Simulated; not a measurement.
## Bi2Te3: Sc on a Bi site

All numbers below come from DFT PBE, scalar-relativistic, plane waves, PAW. Run with 420 eV cutoff, 2×2×2 k-mesh, Gaussian smearing of 0.01 eV, no spin polarisation.

Host crystal, relaxed:

```
Bi Te
1.0
     2.22331    1.28363   10.71866
    -2.22331    1.28363   10.71866
     0.00000   -2.56725   10.71866
Bi Te
2 3
Direct
  0.60277 0.60277 0.60277
  0.39723 0.39723 0.39723
  0.78402 0.78402 0.78402
  0.00000 0.00000 0.00000
  0.21598 0.21598 0.21598
```

Supercell of 35 atoms, rows in host cell vectors: -1 3 -2; 2 1 -3; 0 1 -2. Atoms relax at the host's cell, keeping the symmetry that the supercell leaves at the site. The cell is small, so energies carry finite-size errors of tenths of an eV. The host's Kohn–Sham gap is 0.54 eV. Atoms are taken from and returned to the elements' standard states.

Spin-orbit coupling is left out, which matters for the bands and energies of heavy elements.

Defect: Sc on a Bi site at (0.603, 0.603, 0.603) of the host cell.

(1) What is the formation energy of the neutral defect?

(2) Does the neutral defect carry a moment, and how do its surroundings relax?

## Answers

(1) -2.35 eV.

(2) The neutral run had no spin polarisation, so a moment wasn't tested. The nearest neighbours before are 3 Te at 3.09 Å, 3 Te at 3.29 Å; after relaxation the atoms near the site are 3 Te at 2.97 Å, 3 Te at 3.01 Å; the largest move is 0.27 Å.

Cost: 5 of the runs behind this (inputs of 2 to 35 atoms) took 8.8 s to 2.5 min of wall time each (median 20 s), on 1 to 4 threads of Intel Xeon 6975P-C (Granite Rapids), where recorded. Of these: PBE single point, 20 s on 4 threads; PBE relaxation, 2.5 min on 4 threads. Each time covers all that its run computed. Some machines were shared, so the times are rough. The program was a development build.
